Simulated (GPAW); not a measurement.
# BN (F-43m) in GPAW: a series of runs

One crystal, BN, is run at these levels: LDA, r2SCAN+D3(BJ); tasks: band structure, equation of state.

All numbers are computed with GPAW 26.7.0; they aren't measurements. Logs are shortened: lines on timing, memory, paths and dates and some standing lists are left out, and cuts for length are marked. The log counts tension as positive stress, the text compression.

**Measured values to compare with.**

From a printed reference work, monograph, for a bulk crystal of BN at 300 K: band gap 6.4 eV (indirect).

The results are compared with them further down.

## 1. The structure

Symmetry: F-43m, No. 216, cubic system. Conventional cell: a = 3.626 Å, b = 3.626 Å, c = 3.626 Å, α = 90.00°, β = 90.00°, γ = 90.00°. N (site symmetry -43m) is surrounded by 4 B at 1.57 Å. Around B (site symmetry -43m) lie 4 N at 1.57 Å.

The cell is a database's computed one.

## 2. Band structure, LDA

run.py

```python
from ase import Atoms
from ase.dft.bandgap import bandgap
from ase.io import write
from ase.units import GPa
from gpaw import GPAW, PW

atoms = Atoms(['N', 'B'],
              cell=[[0.0, 1.813001, 1.813001],
                    [1.813001, 0.0, 1.813001],
                    [1.813001, 1.813001, 0.0]],
              scaled_positions=[[0.25, 0.25, 0.25],
                                [0.0, 0.0, 0.0]],
              pbc=True)

calc = GPAW(mode=PW(800),
            xc='LDA',
            kpts={'size': (10, 10, 10), 'gamma': True},
            occupations={'name': 'fermi-dirac', 'width': 0.05},
            nbands=11,
            convergence={'density': 1e-05, 'energy': 1e-05},
            maxiter=150,
            txt='gpaw.txt')
atoms.calc = calc
energy = atoms.get_potential_energy()
forces = atoms.get_forces()
stress = atoms.get_stress()
calc.write('gs.gpw')
write('result.traj', atoms)
print(f'Energy: {energy:.6f} eV')
print('Forces (eV/A):')
print(forces.round(4))
print('Stress (GPa):', (stress / GPa).round(3))
print('Fermi level:', round(calc.get_fermi_level(), 4), 'eV')
print(f'Gap: {bandgap(calc)[0]:.4f} eV, direct: {bandgap(calc, direct=True)[0]:.4f} eV')

path = atoms.cell.bandpath('GXWKGLUWLK,UX', npoints=80, eps=1e-4)
bs_calc = calc.fixed_density(kpts=path, symmetry='off', nbands=18,
                             convergence={'bands': 'CBM+6.0', 'eigenstates': 1e-6}, txt='bands.txt')
bs = bs_calc.band_structure()
bs.write('bs.json')
print(f'Gap on the path: {bandgap(bs_calc)[0]:.4f} eV')
```

Potentials or basis: the program's PAW data sets (release 1.2.1) made for this functional, pw.

Command:

```bash
$ OMP_NUM_THREADS=1 python run.py
```

gpaw.txt:

```text
__  _  _
 | _ |_)|_||  |
 |__||  | ||/\| - 26.7.0

Input parameters:
  mode=PW(ecut=800.0),
  convergence={'density': 1e-05, 'energy': 1e-05},
  kpts=MonkhorstPack(size=(10, 10, 10), gamma=True),
  maxiter=150,
  nbands=11,
  occupations=Occupations(name='fermi-dirac', width=0.05),
  xc=XC(name='LDA')

Diagonalizing LCAO Hamiltonian
Converting LCAO to pw mode

          N
       B

Atoms  # Å, Bohr magnetons
|   | symbol |        x |        y |        z |    initial magnetic moments |
|---|--------|----------|----------|----------|-----------------------------|
| 0 |      N | 0.906501 | 0.906501 | 0.906501 | ( 0.0000,  0.0000,  0.0000) |
| 1 |      B | 0.000000 | 0.000000 | 0.000000 | ( 0.0000,  0.0000,  0.0000) |

Unit cell  # Å
| periodic |        x |        y |        z |  lengths |    angles |
|----------|----------|----------|----------|----------|-----------|
|      yes | 0.000000 | 1.813001 | 1.813001 | 2.563971 | 60.000000 |
|      yes | 1.813001 | 0.000000 | 1.813001 | 2.563971 | 60.000000 |
|      yes | 1.813001 | 1.813001 | 0.000000 | 2.563971 | 60.000000 |

Number of symmetries: 24
Symmetry operations  # r_c * U_cc + t_c -> r_c
|    | kind |            matrix            |
|----|------|------------------------------|
|  0 |  E   |  1, 0, 0,  0, 1, 0,  0, 0, 1 |
|  1 |  σ   |  1, 0, 0,  0, 0, 1,  0, 1, 0 |
|  2 |  σ   |  1, 0,-1,  0, 1,-1,  0, 0,-1 |
|  3 |  C3  |  1, 0,-1,  0, 0,-1,  0, 1,-1 |
|  4 |  C3  |  1,-1, 0,  0,-1, 1,  0,-1, 0 |
|  5 |  σ   |  1,-1, 0,  0,-1, 0,  0,-1, 1 |
|  6 |  σ   |  0, 1, 0,  1, 0, 0,  0, 0, 1 |
|  7 |  C3  |  0, 1, 0,  0, 0, 1,  1, 0, 0 |
|  8 |  C2  |  0, 1,-1,  1, 0,-1,  0, 0,-1 |
|  9 |  S4  |  0, 1,-1,  0, 0,-1,  1, 0,-1 |
| 10 |  C3  |  0, 0, 1,  1, 0, 0,  0, 1, 0 |
| 11 |  σ   |  0, 0, 1,  0, 1, 0,  1, 0, 0 |
| 12 |  S4  |  0, 0,-1,  1, 0,-1,  0, 1,-1 |
| 13 |  C3  |  0, 0,-1,  0, 1,-1,  1, 0,-1 |
| 14 |  S4  |  0,-1, 1,  1,-1, 0,  0,-1, 0 |
| 15 |  C2  |  0,-1, 1,  0,-1, 0,  1,-1, 0 |
| 16 |  C3  |  0,-1, 0,  1,-1, 0,  0,-1, 1 |
| 17 |  S4  |  0,-1, 0,  0,-1, 1,  1,-1, 0 |
| 18 |  S4  | -1, 1, 0, -1, 0, 1, -1, 0, 0 |
| 19 |  C3  | -1, 1, 0, -1, 0, 0, -1, 0, 1 |
| 20 |  C3  | -1, 0, 1, -1, 1, 0, -1, 0, 0 |
| 21 |  S4  | -1, 0, 1, -1, 0, 0, -1, 1, 0 |
| 22 |  σ   | -1, 0, 0, -1, 1, 0, -1, 0, 1 |
| 23 |  C2  | -1, 0, 0, -1, 0, 1, -1, 1, 0 |

BZ-sampling:
  Number of BZ points: 1000
  Number of IBZ points: 47

  Monkhorst-Pack size: [10, 10, 10]
  Monkhorst-Pack shift: [0.05, 0.05, 0.05]

K-points  # in reciprocal-cell coordinates
|     |                                coordinates |     weight |
|-----|--------------------------------------------|------------|
|   0 | (  0.00000000,   0.00000000,   0.00000000) | 0.00100000 |
|   1 | (  0.10000000,   0.10000000,   0.00000000) | 0.00600000 |
|   2 | (  0.10000000,   0.10000000,   0.10000000) | 0.00800000 |
|   3 | (  0.20000000,   0.10000000,   0.10000000) | 0.01200000 |
|   4 | (  0.20000000,   0.20000000,   0.00000000) | 0.00600000 |
|   5 | (  0.20000000,   0.20000000,   0.10000000) | 0.02400000 |
|   6 | (  0.20000000,   0.20000000,   0.20000000) | 0.00800000 |
|   7 | (  0.30000000,   0.20000000,   0.10000000) | 0.02400000 |
|   8 | (  0.30000000,   0.20000000,   0.20000000) | 0.02400000 |
|   9 | (  0.30000000,   0.30000000,   0.00000000) | 0.00600000 |
| ... |                                            |            |
|  46 | (  0.50000000,   0.50000000,   0.50000000) | 0.00400000 |

Plane wave coefficients: 622
Cutoff: 800.0 eV

Spin-components: 1 (collinear spins)
Bands:           11
Projectors:      10
Spin-degeneracy: 2
Datatype:        complex128

Parallelization:
  kpt:    1
  domain: 1
  band:   1

Density:
  Valence electrons: 8.0
  Components: 1
  Grid points: [18 18 18]
  Charge: 0.0  # |e|

Potential:
  Grid points: [18 18 18]

species:
  N:
    name:    Nitrogen
    Z:       7.0
    valence: 5
    core:    2
    charge:  0.0  # [|e|]
    compensation charges:
      type: gauss
      rc: 0.18  # [Å]
      lmax: 2
    cutoffs:
      filter: 1.11  # [Å]
      core: 0.96  # [Å]
    projectors
    | kind |    occ | energy [eV] | rcut [Å] |
    |------|--------|-------------|----------|
    |   2s |  2.000 |     -18.420 |    0.603 |
    |   2p |  3.000 |      -7.237 |    0.529 |
    |    s |        |       8.791 |    0.603 |
    |    p |        |      19.974 |    0.529 |
    |    d |        |       0.000 |    0.577 |

    Using partial waves for N as LCAO basis

  B:
    name:    Boron
    Z:       5.0
    valence: 3
    core:    2
    charge:  0.0  # [|e|]
    compensation charges:
      type: gauss
      rc: 0.20  # [Å]
      lmax: 2
    cutoffs:
      filter: 1.14  # [Å]
      core: 1.42  # [Å]
    projectors
    | kind |    occ | energy [eV] | rcut [Å] |
    |------|--------|-------------|----------|
    |   2s |  2.000 |      -9.383 |    0.635 |
    |   2p |  1.000 |      -3.714 |    0.635 |
    |    s |        |      17.828 |    0.635 |
    |    p |        |      23.498 |    0.635 |
    |    d |        |       0.000 |    0.635 |

    Using partial waves for B as LCAO basis

Reference energy: -2133.488728  # eV

eigensolver:
  PPCG
  Converge bands: occupied
  niter=2

density mixing:
  MSR1-Mixer
  Pratt-step length: 0.05
  Maximum mixing coefficient: 0.75
  Old densities: 10
  SVD Regularization: 0.005
  Good broyden scale: 1.0
  Trust region scale: 1.0
  Backstep threshold: 4.0
  History deletion threshold: 6.0
  Fourier metric: weight=20.0, sigma=0.015

occupation numbers:
  Fermi-Dirac:
    width: 0.0500  # eV

poisson solver:
  ecut: 6400.0  # eV

xc functional:
  name: None

convergence criteria:
- Maximum integral of absolute [dens]ity change: 1e-05 electrons / valence electron
- Maximum [total energy] change in last 3 cyles: 1e-05 eV / valence electron
- Maximum integral of absolute [eigenst]ate change: 4e-08 eV^2 / valence electron
maximum number of iterations: 150

SCF iterations
|iter     | |      energy | eigst |  dens |
|---------|-|-------------|-------|-------|
|iter:   1| |  -20.435086 | +0.11 |       |
|iter:   2| |  -20.245795 | -2.02 | -0.74 |
|iter:   3| |  -19.497466 | -1.38 | -0.78 |
|iter:   4| |  -19.477179 | -2.98 | -1.39 |
|iter:   5| |  -19.475013 | -3.61 | -1.86 |
|iter:   6| |  -19.475015 | -5.29 | -2.59 |
|iter:   7| |  -19.475015c| -7.22 | -3.67 |
|iter:   8| |  -19.475015c| -7.46c| -4.39 |
|iter:   9| |  -19.475015c| -8.66c| -5.89c|

Converged in 9 steps
Energy contributions relative to reference atoms: (reference = -2133.488728)

Energy contributions:
  Kinetic:          15.952263
  Coulomb:         -15.323249
  Zero:              0.101191
  External:          0.000000
  Xc:              -20.205220
  Entropy:          -0.000000
  Spinorbit:         0.000000
  ----------------------------
  Free energy:     -19.475015
  Extrapolated:    -19.475015

dipole moment: (-7.333812, -7.333812, -7.333812)  # |e|*Ang

Fermi level: 11.911
Eigenvalues  # (at kpt = [0.000, 0.000, 0.000])
| band index |      eig [eV] | occ [0-2] |
|------------|---------------|-----------|
|          0 |       -10.274 |     2.000 |
|          1 |         9.691 |     2.000 |
|          2 |         9.691 |     2.000 |
|          3 |         9.691 |     2.000 |
|          4 |        18.344 |     0.000 |
|          5 |        18.344 |     0.000 |
|          6 |        18.344 |     0.000 |
|          7 |        19.990 |     0.000 |
|          8 |        34.020 |     0.000 |
|          9 |        37.411 |     0.000 |
|         10 |        37.688 |     0.000 |

Gap: 4.346 eV
Transition (v -> c):
  (s=0, k=0, n=3, [0.00, 0.00, 0.00]) -> (s=0, k=41, n=4, [0.50, 0.50, 0.00])
Direct/indirect transitions are different
Direct gap: 8.652 eV
Transition at: (s=0, k=0, n=3, [0.00, 0.00, 0.00])

Forces  # eV/Ang
|       x |        y |        z |
|---------|----------|----------|
| 0.00000 | -0.00000 |  0.00000 |  # N    0
| 0.00000 | -0.00000 | -0.00000 |  # B    1

Stress tensor  # eV/Ang^3
|         x |        y |         z |
|-----------|----------|-----------|
|  0.096634 | 0.000000 | -0.000000 |
|  0.000000 | 0.096634 |  0.000000 |
| -0.000000 | 0.000000 |  0.096634 |

# Writing to gs.gpw (mode='')
```

Run time: 19 s. Hardware: 1 thread of Arm Neoverse V1, shared host; peak memory 0.17 GiB.

Results:

```
Free energy             : -19.4750 eV
Pressure                : -15.5 GPa
Band gap on the k mesh  : 4.35 eV, indirect (least direct gap 8.65 eV)
Band gap along the path : 4.35 eV, indirect (least direct gap 8.65 eV)
```

Levels at the corners of the path, in eV from the valence-band top:
| point | band 2 | band 3 | band 4 | band 5 | band 6 | band 7 |
| --- | --- | --- | --- | --- | --- | --- |
| Γ | 0.00 | 0.00 | 0.00 | 8.65 | 8.65 | 8.65 |
| X | -8.83 | -4.88 | -4.88 | 4.35 | 9.10 | 17.57 |
| W | -7.47 | -6.96 | -6.50 | 9.40 | 13.13 | 14.20 |
| K | -8.03 | -7.66 | -4.06 | 6.78 | 12.69 | 15.54 |
| Γ | 0.00 | 0.00 | 0.00 | 8.65 | 8.65 | 8.65 |
| L | -10.63 | -1.93 | -1.93 | 10.10 | 10.53 | 10.53 |
| U | -8.03 | -7.66 | -4.06 | 6.78 | 12.69 | 15.54 |
| W | -7.47 | -6.96 | -6.50 | 9.40 | 13.13 | 14.20 |
| L | -10.63 | -1.93 | -1.93 | 10.10 | 10.53 | 10.53 |
| K | -8.03 | -7.66 | -4.06 | 6.78 | 12.69 | 15.54 |
| U | -8.03 | -7.66 | -4.06 | 6.78 | 12.69 | 15.54 |
| X | -8.83 | -4.88 | -4.88 | 4.35 | 9.10 | 17.57 |

Caveat: so large a pressure means that the cell lies far from this level's equilibrium, or that cutoff or potentials fall short.

## 3. Equation of state, r2SCAN+D3(BJ)

run.py

```python
from ase.calculators.mixing import SumCalculator
from ase.eos import EquationOfState
from ase.io import Trajectory, read
from ase.units import GPa
from dftd3.ase import DFTD3
from gpaw import GPAW, PW

atoms = read('POSCAR')

traj = Trajectory('eos.traj', 'w')
volumes, energies = [], []
for x in [0.94, 0.96, 0.98, 1.0, 1.02, 1.04, 1.06]:
    a = atoms.copy()
    a.set_cell(atoms.cell * x**(1 / 3), scale_atoms=True)
    calc = GPAW(mode=PW(800),
                xc='MGGA_X_R2SCAN+MGGA_C_R2SCAN',
                kpts={'size': (10, 10, 10), 'gamma': True},
                occupations={'name': 'fermi-dirac', 'width': 0.05},
                nbands=11,
                convergence={'density': 1e-05, 'energy': 1e-05},
                maxiter=150,
                txt=f'eos-{x:.2f}.txt')
    a.calc = SumCalculator([calc, DFTD3(method='r2scan', damping='d3bj')])
    energies.append(a.get_potential_energy())
    volumes.append(a.get_volume())
    p = -a.get_stress()[:3].mean() / GPa
    calc.write(f'eos-{x:.2f}.gpw')
    traj.write(a)
    print(f'{x:.2f} {volumes[-1]:10.4f} A^3 {energies[-1]:14.6f} eV {p:9.3f} GPa', flush=True)

v0, e0, B = EquationOfState(volumes, energies, eos='birchmurnaghan').fit()
print(f'V0 = {v0:.4f} A^3, E0 = {e0:.6f} eV, B0 = {B / GPa:.2f} GPa')
```

POSCAR

```
BN
1.0
    0.0000000000      1.8130010000      1.8130010000
    1.8130010000      0.0000000000      1.8130010000
    1.8130010000      1.8130010000      0.0000000000
N B
1 1
Direct
    0.2500000000      0.2500000000      0.2500000000
    0.0000000000      0.0000000000      0.0000000000
```

Potentials or basis: GPAW PAW data sets (gpaw-data 1.2.1), pw.

Command:

```bash
$ OMP_NUM_THREADS=1 python run.py
```

Wall time 3.4 min (1 thread of Arm Neoverse V1, shared host); peak memory 0.31 GiB.

It converged, with:

```
Equilibrium volume : 5.84 Å³/atom (rough: see the caveat)
Bulk modulus       : 396 GPa (rough)
```

Energy against volume, from the lowest point:
| volume (Å³/atom) | energy (meV/atom) |
| --- | --- |
| 5.602 | 12.88 |
| 5.721 | 3.14 |
| 5.840 | 0.00 |
| 5.959 | 2.97 |
| 6.078 | 11.27 |
| 6.198 | 24.61 |
| 6.317 | 42.41 |

Caveat: the PAW data sets were made with another functional, which shifts forces and pressure a little.

## 4. Against experiment

Step 2. A measured gap of BN is 6.4 eV (indirect; 300 K; a printed reference work, monograph); the calculated 4.35 eV misses it by -2.05 eV. The value is that of LDA, without temperature or zero-point motion. Semilocal functionals fall short of measured gaps as a rule. The cell is a database's relaxed one, not the measured one, which moves gaps too.
